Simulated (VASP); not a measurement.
# TlBr (Fm-3m) in VASP: further runs

One crystal, TlBr, is run at these levels: LDA; tasks: single point, relaxation of cell and atoms.

Program: VASP 6.6.1. These are calculated values, not measurements. Logs are shortened: lines on timing, memory, paths and dates and some standing lists are left out, and cuts for length are marked.

### Step 1. The structure

It takes space group Fm-3m (No. 225, cubic). The conventional cell has a = 6.424 Å, b = 6.424 Å, c = 6.424 Å, α = 90.00°, β = 90.00°, γ = 90.00°. Tl (site symmetry m-3m) has 6 Br at 3.21 Å as nearest neighbours. Br (site symmetry m-3m) is surrounded by 6 Tl at 3.21 Å.

The cell comes from a database or a generator and needn't be the stable form of this composition.

### Step 2. Single point, LDA (the relaxed cell repeated 2 times)

File INCAR:

```
  PREC = Accurate
  ENCUT = 520
  EDIFF = 1E-7
  ISMEAR = 0
  SIGMA = 0.05
  LREAL = F
  LASPH = T
  NELM = 60
  ALGO = Fast
  ISIF = 2
  LWAVE = F
  LCHARG = F
  NBANDS = 28
```

File KPOINTS:

```
Automatic mesh
0
Gamma
  6 6 4
```

File POSCAR:

```
TlBr
1.0
    0.0000000000     -3.2120505860     -3.2120505860
    0.0000000000      3.2120505860     -3.2120505860
    6.4241011720      0.0000000000      0.0000000000
Tl Br
2 2
Direct
    0.5000000000      0.5000000000      0.5000000000
    0.0000000000      0.0000000000      0.0000000000
    0.5000000000      0.5000000000      0.0000000000
    1.0000000000      0.0000000000      0.5000000000
```

Potentials or basis: VASP PAW LDA potentials, release 64 (Tl_d, Br).

Run with:

```
> cat potpaw_LDA.64/Tl_d/POTCAR potpaw_LDA.64/Br/POTCAR > POTCAR
> mpirun -np 1 vasp_std > vasp.out
```

OUTCAR:

```text
PREC = Accurate
   ENCUT = 520
   EDIFF = 1E-7
   ISMEAR = 0
   LREAL = F
   LASPH = T
   NELM = 60
   ISIF = 2

 ion  position               nearest neighbor table
   1  0.500  0.500  0.500-   3 3.21   4 3.21   3 3.21   4 3.21   4 3.21   4 3.21
   2  0.000  0.000  0.000-   3 3.21   4 3.21   4 3.21   3 3.21   3 3.21   3 3.21
   3  0.500  0.500  0.000-   1 3.21   2 3.21   1 3.21   2 3.21   2 3.21   2 3.21
   4  0.000  0.000  0.500-   1 3.21   2 3.21   2 3.21   1 3.21   1 3.21   1 3.21

  LATTYP: Found a simple tetragonal cell.
 ALAT       =     4.5425255017
 C/A-ratio  =     1.4142135624

  Lattice vectors:

 A1 = (   0.0000000000,  -3.2120505860,  -3.2120505860)
 A2 = (   0.0000000000,   3.2120505860,  -3.2120505860)
 A3 = (   6.4241011720,   0.0000000000,   0.0000000000)

Analysis of symmetry for initial positions (statically):
=====================================================================
 Subroutine PRICEL returns following result:

  LATTYP: Found a face centered cubic cell.
 ALAT       =     6.4241011720

  Lattice vectors:

 A1 = (  -3.2120505860,   0.0000000000,   3.2120505860)
 A2 = (  -3.2120505860,  -3.2120505860,   0.0000000000)
 A3 = (  -0.0000000000,  -3.2120505860,   3.2120505860)

   2 primitive cells build up your supercell.

 Routine SETGRP: Setting up the symmetry group for a
 simple tetragonal supercell.

 Subroutine GETGRP returns: Found 16 space group operations
 (whereof 16 operations were pure point group operations)
 out of a pool of 16 trial point group operations.

The static configuration has the point symmetry D_4h.

Analysis of symmetry for dynamics (positions and initial velocities):
=====================================================================
 Subroutine PRICEL returns following result:

  LATTYP: Found a face centered cubic cell.
 ALAT       =     6.4241011720

  Lattice vectors:

 A1 = (  -3.2120505860,   0.0000000000,   3.2120505860)
 A2 = (  -3.2120505860,  -3.2120505860,   0.0000000000)
 A3 = (  -0.0000000000,  -3.2120505860,   3.2120505860)

   2 primitive cells build up your supercell.

 Routine SETGRP: Setting up the symmetry group for a
 simple tetragonal supercell.

 Subroutine GETGRP returns: Found 16 space group operations
 (whereof 16 operations were pure point group operations)
 out of a pool of 16 trial point group operations.

The dynamic configuration has the point symmetry D_4h.

 Subroutine INISYM returns: Found 16 space group operations
 (whereof 16 operations are pure point group operations),
 and found     2 'primitive' translations

----------------------------------------------------------------------------------------

                                     Primitive cell

  volume of cell :      66.2792

  direct lattice vectors                    reciprocal lattice vectors
    -3.212050586  0.000000000  3.212050586    -0.155663800  0.155663800  0.155663800
    -3.212050586 -3.212050586  0.000000000    -0.155663800 -0.155663800 -0.155663800
    -0.000000000 -3.212050586  3.212050586     0.155663800 -0.155663800  0.155663800

  length of vectors
     4.542525502  4.542525502  4.542525502     0.269617610  0.269617610  0.269617610

  position of ions in fractional coordinates (direct lattice)
     0.000000000  1.000000000  0.000000000
     0.500000000  0.500000000  0.500000000

  ion indices of the primitive-cell ions
   primitive index   ion index
                 1           1
                 2           3

----------------------------------------------------------------------------------------

 KPOINTS: Automatic mesh

Automatic generation of k-mesh.
 Grid dimensions read from file:
 generate k-points for:    6    6    4

 Generating k-lattice:

  Cartesian coordinates                     Fractional coordinates (reciprocal lattice)
     0.000000000 -0.025943967 -0.025943967     0.166666667  0.000000000  0.000000000
     0.000000000  0.025943967 -0.025943967     0.000000000  0.166666667  0.000000000
     0.038915950  0.000000000  0.000000000     0.000000000  0.000000000  0.250000000

  Length of vectors
     0.036690310  0.036690310  0.038915950

  Shift w.r.t. Gamma in fractional coordinates (k-lattice)
     0.000000000  0.000000000  0.000000000

 Subroutine IBZKPT returns following result:
 ===========================================

 Found     30 irreducible k-points:

 Following reciprocal coordinates:
            Coordinates               Weight
  0.000000  0.000000  0.000000      1.000000
  0.166667  0.000000  0.000000      4.000000
  0.333333  0.000000  0.000000      4.000000
  0.500000  0.000000  0.000000      2.000000
  0.166667  0.166667  0.000000      4.000000
  0.333333  0.166667  0.000000      8.000000
[... 16 lines left out ...]
  0.333333  0.000000  0.500000      4.000000
  0.500000  0.000000  0.500000      2.000000
 [... further k-points ...]
   k-points           NKPTS =     30   k-points in BZ     NKDIM =     30   number of bands    NBANDS=     28
   number of dos      NEDOS =    301   number of ions     NIONS =      4
   total plane-waves  NPLWV =  62208
   dimension x,y,z NGX =    36 NGY =   36 NGZ =   48
   dimension x,y,z NGXF=    72 NGYF=   72 NGZF=   96
   ions per type =               2   2
   NGX,Y,Z   is equivalent  to a cutoff of  13.18, 13.18, 12.42 a.u.
   NGXF,Y,Z  is equivalent  to a cutoff of  26.35, 26.35, 24.84 a.u.
 SYSTEM =  unknown system
   PREC   = accura    normal or accurate (medium, high low for compatibility)
   ISTART =      0    job   : 0-new  1-cont  2-samecut
   ICHARG =      2    charge: 1-file 2-atom 10-const
   ISPIN  =      1    spin polarized calculation?
   LNONCOLLINEAR =      F non collinear calculations
   LSORBIT =      F    spin-orbit coupling
   LASPH  =      T    aspherical Exc in radial PAW
   ENCUT  =  520.0 eV  38.22 Ry    6.18 a.u.   8.45  8.45 11.94*2*pi/ulx,y,z
   NELM   =     60;   NELMIN=  2; NELMDL= -5     # of ELM steps
   EDIFF  = 0.1E-06   stopping-criterion for ELM
   LREAL  =      F    real-space projection
   EDIFFG = 0.1E-05   stopping-criterion for IOM
   NSW    =      0    number of steps for IOM
   IBRION =     -1    ionic relax: 0-MD 1-quasi-New 2-CG
   NFREE  =      0    steps in history (QN), initial steepest desc. (CG)
   ISIF   =      2    stress and relaxation
   ISYM   =      2    0-nonsym 1-usesym 2-fastsym
   POTIM  = 0.5000    time-step for ionic-motion
   TEBEG  =    0.0;   TEEND  =   0.0 temperature during run
   PSTRESS=    0.0 pullay stress
   NELECT =      40.0000    total number of electrons
   NUPDOWN=      -1.0000    fix difference up-down
   EMIN   =  10.00;   EMAX   =-10.00  energy-range for DOS
   EFERMI =   0.00;   METHOD = LEGACY
   ISMEAR =     0;   SIGMA  =   0.05  broadening in eV -4-tet -1-fermi 0-gaus
   EFERMI_NEDOS =   21; number of points for ismear=-14 and -15
   IALGO  =     68    algorithm
   IMIX   =      4    mixing-type and parameters
     AMIX     =   0.40;   BMIX     =  1.00
     AMIX_MAG =   1.60;   BMIX_MAG =  1.00
  volume/ion in A,a.u.               =      33.14       223.64
  Fermi-wavevector in a.u.,A,eV,Ry     =   1.098059  2.075031 16.405010  1.205734
  Thomas-Fermi vector in A             =   2.234430
   LORBIT       =      0    0 simple, 1 ext, 2 COOP (PROOUT), +10 PAW based schemes
   GGA     = CA    functional components
   LHFCALC =     F    Hartree Fock is set to
   AEXX    =    0.0000 exact exchange contribution
   IVDW    =     0    specifies the selected vdW correction
   LEPSILON=     F    determine dielectric tensor
   LRPA    =     F    only Hartree local field effects (RPA)
 non-spin polarized calculation
 RMM-DIIS sequential band-by-band and
 Gauss-broadening in eV      SIGMA  =   0.05
  energy-cutoff  :      520.00
  volume of cell :      132.56
 maximum number of plane-waves:      3624
 NGX is ok and might be reduce to    36
   NGX = 17   NGY = 17   NGZ = 23

 number of electron      40.0000005 magnetization

 Free energy of the ion-electron system (eV)
  ---------------------------------------------------
  ext. energy  EPLUGINS =         0.00000000
  ---------------------------------------------------
  free energy    TOTEN  =       -13.03273466 eV

  energy without entropy =      -13.03273466  energy(sigma->0) =      -13.03273466

 E-fermi :   2.7053     XC(G=0):  -9.0214

 val. band max:        2.4325841812   @ k =   0.5000   0.0000   0.5000
 cond. band min:       3.8992343187   @ k =   0.5000   0.0000   0.5000
 fundamental gap:      1.4666501375
 Fermi energy:         2.7052692276

 k-point     1 :       0.0000    0.0000    0.0000
  band No.  band energies     occupation
      1     -12.1412      2.00000
      2     -11.9373      2.00000
      3      -7.8761      2.00000
      4      -7.8476      2.00000
      5      -7.8470      2.00000
      6      -7.8470      2.00000
[... 20 lines left out ...]
     27       8.5951      0.00000
     28      10.0979      0.00000

 k-point     2 :       0.1667    0.0000    0.0000
  band No.  band energies     occupation
      1     -12.1025      2.00000
      2     -11.9241      2.00000
      3      -7.8662      2.00000
      4      -7.8589      2.00000
      5      -7.8532      2.00000
      6      -7.8479      2.00000
[... 20 lines left out ...]
     27       8.8355      0.00000
     28      10.1401      0.00000

 k-point     3 :       0.3333    0.0000    0.0000
  band No.  band energies     occupation
      1     -12.0125      2.00000
      2     -11.9073      2.00000
      3      -7.8815      2.00000
      4      -7.8687      2.00000
      5      -7.8622      2.00000
      6      -7.8510      2.00000
[... 20 lines left out ...]
     27      10.3135      0.00000
     28      10.7043      0.00000

 k-point     4 :       0.5000    0.0000    0.0000
  band No.  band energies     occupation
      1     -11.9325      2.00000
      2     -11.9325      2.00000
      3      -7.8887      2.00000
      4      -7.8887      2.00000
      5      -7.8569      2.00000
      6      -7.8569      2.00000
[... 578 lines left out ...]
     27       9.2914      0.00000
     28       9.2914      0.00000

 k-point    23 :       0.3333    0.0000    0.5000
  band No.  band energies     occupation
      1     -11.9312      2.00000
      2     -11.9312      2.00000
      3      -7.8903      2.00000
      4      -7.8903      2.00000
      5      -7.8885      2.00000
      6      -7.8885      2.00000
[... 20 lines left out ...]
     27      10.4263      0.00000
     28      10.4263      0.00000

 k-point    24 :       0.5000    0.0000    0.5000
  band No.  band energies     occupation
      1     -11.9028      2.00000
      2     -11.9028      2.00000
      3      -7.9037      2.00000
      4      -7.9037      2.00000
      5      -7.9033      2.00000
      6      -7.9033      2.00000
[... 20 lines left out ...]
     27      11.0660      0.00000
     28      11.0660      0.00000

 [... further k-points ...]

------------------------ aborting loop because EDIFF is reached ----------------------------------------

  FORCE on cell =-STRESS in cart. coord.  units (eV):
  Direction    XX          YY          ZZ          XY          YZ          ZX
  --------------------------------------------------------------------------------------
  -------------------------------------------------------------------------------------
  Total        0.0844430      0.0025930      0.0025930     -0.0000000      0.0000000      0.0000000
  in kB        1.0206268      0.0313405      0.0313405     -0.0000000      0.0000000      0.0000000
  external PRESSURE =       0.3611026 kB  Pullay stress =       0.0000000 kB

 VOLUME and BASIS-vectors are now :
 -----------------------------------------------------------------------------
  energy-cutoff  :      520.00
  volume of cell :      132.56
      direct lattice vectors                 reciprocal lattice vectors
     0.000000000 -3.212050586 -3.212050586     0.000000000 -0.155663800 -0.155663800
     0.000000000  3.212050586 -3.212050586     0.000000000  0.155663800 -0.155663800
     6.424101172  0.000000000  0.000000000     0.155663800  0.000000000  0.000000000

 POSITION                                       TOTAL-FORCE (eV/Angst)
 -----------------------------------------------------------------------------------
      3.21205      0.00000     -3.21205         0.000000      0.000000     -0.000000
      0.00000      0.00000      0.00000        -0.000000     -0.000000      0.000000
      0.00000      0.00000     -3.21205        -0.000000     -0.000000      0.000000
      3.21205      0.00000      0.00000        -0.000000     -0.000000     -0.000000
 -----------------------------------------------------------------------------------
    total drift:                                0.000000      0.000000     -0.000000

  FREE ENERGIE OF THE ION-ELECTRON SYSTEM (eV)
  ---------------------------------------------------
  free  energy   TOTEN  =       -13.0327346626 eV

  energy  without entropy=      -13.0327346626  energy(sigma->0) =      -13.03273466
```

Run time: 61 s. Hardware: 1 thread of Intel Xeon Platinum 8488C (Sapphire Rapids), shared host; peak memory 0.25 GiB.

Results:

* Free energy: -13.0327 eV
* Pressure: 0.0 GPa
* Band gap on the k mesh: 1.47 eV

Caveat: spin-orbit coupling is left out, which as a rule narrows the gap of such compounds by several tenths of an eV; the run breaks the cell's symmetry a little. A k mesh can miss the band edges.

[end of part 1 of 2]
